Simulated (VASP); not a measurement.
Runs of VASP 6.6.1 on SiC (Moissanite 3C). It takes space group F-43m (No. 216, cubic). Conventional cell: a = 4.358 Å, b = 4.358 Å, c = 4.358 Å, α = 90.00°, β = 90.00°, γ = 90.00°. Si (site symmetry -43m) has 4 C at 1.89 Å as nearest neighbours. C (site symmetry -43m) is surrounded by 4 Si at 1.89 Å. 

```tsv
level	potentials or basis	other keys	gap on the mesh (eV)	pressure (GPa)	relaxed volume (Å³/atom)
vdW-DF-cx	VASP PAW PBE potentials, release 64 (Si, C)	-	1.32	0.0	(b)
PBEsol	VASP PAW PBE potentials, release 64 (Si, C)	-	(d)	0.0	-
revPBE	VASP PAW PBE potentials, release 64 (Si, C)	-	(a)	0.0	10.60
LDA	VASP PAW LDA potentials, release 64 (Si, C)	-	1.29	0.0	10.15
optB88-vdW	VASP PAW PBE potentials, release 64 (Si, C)	-	(c)	0.0	10.50
RPBE	VASP PAW PBE potentials, release 64 (Si, C)	-	1.39	0.0	10.63
SCAN	VASP PAW PBE potentials, release 64 (Si, C)	-	1.71	0.0	10.30
LDA	VASP PAW LDA potentials, release 64 (Si, C)	ISYM = 1; NBANDS = 8	1.29	0.0	10.15
```

Alike in all rows: task relaxation of cell and atoms; no spin polarisation; cell relaxed; k mesh 10 × 10 × 10; cutoff (eV) 600; smearing fermi-dirac 0.05 eV.

Task: Estimate the missing entries.

Result: (a) 1.38; (b) 10.42; (c) 1.55; (d) 1.23.

Caveats: the PAW data sets were made with another functional, which shifts forces and pressure a little (some runs); the relaxation stopped at its first step, so nothing moved (some runs).

A k mesh can miss the band edges.

Runs at the PBE level aren't shown here.

Wall time of the runs with 2 atoms in the input: PBEsol cell relaxation, 6 s; LDA cell relaxation (2 runs), 9.6 to 10 s each; RPBE cell relaxation, 11 s; revPBE cell relaxation, 11 s; vdW-DF-cx cell relaxation, 51 s; optB88-vdW cell relaxation, 53 s; SCAN cell relaxation, 75 s. They ran on one MPI rank of Intel Xeon 6975P-C (Granite Rapids). Launch command: `mpirun -np 1 vasp_std > vasp.out`. Each time covers all that its run computed. The hosts were shared, so the times are rough.
